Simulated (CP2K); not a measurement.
PbO (Litharge):

```xyz
4
Lattice="3.9900 0.0000 0.0000 0.0000 3.9900 0.0000 0.0000 0.0000 5.0100" Properties=species:S:1:pos:R:3 pbc="T T T"
Pb    1.9950    0.0000    3.8076
Pb    0.0000    1.9950    1.2024
O     1.9950    1.9950    0.0000
O     0.0000    0.0000    0.0000
```

Base run:

* Program: CP2K 2026.2
* Functional: OLYP
* Potentials or basis: POTENTIAL_UZH Pb GTH-PBE-q4, O GTH-PBE-q6; TZVP-MOLOPT-PBE-GTH basis
* Density cutoff: 11565 eV
* k mesh: 7 × 7 × 6
* Occupations: fermi-dirac, width 0.05 eV
* Spin: no spin polarisation

Its results: band gap on the k mesh 1.36 eV, indirect (least direct gap 2.38 eV); pressure 5.4 GPa; largest force 0.060 eV/Å.

Task: After a change of settings the same cell gave: band gap on the k mesh 1.12 eV, indirect (least direct gap 2.21 eV); pressure 2.8 GPa; largest force 0.204 eV/Å. Which change was it?
A. functional from OLYP to HLE16
B. functional from OLYP to LDA
C. functional from OLYP to revPBE

Result: B.

LDA binds more tightly than OLYP, so the same cell stands under less pressure.

Caveats: the potentials were made for another functional, which shifts forces and pressure; spin-orbit coupling is left out, which as a rule narrows the gap of such compounds by several tenths of an eV; the mesh misses the band edges, which the band path finds closer together; the basis of atomic orbitals isn't converged, which shifts pressures, moduli and gaps.

Runs at the PBE level aren't shown here.

Run times: 5 timed runs behind this (inputs of 4 atoms) took 11 to 16 s of wall time each (median 13 s), on one thread of AMD EPYC 9R45 (Zen 5). Among them: LDA band structure, 11 s; revPBE band structure, 13 s; OLYP band structure, 13 s; HLE16 band structure, 16 s. Launch command: `OMP_NUM_THREADS=1 cp2k.psmp -i pbo_bands.inp -o pbo_bands.out`. The times give a sense of scale, and aren't a controlled comparison. The hosts were shared, so the times are rough.
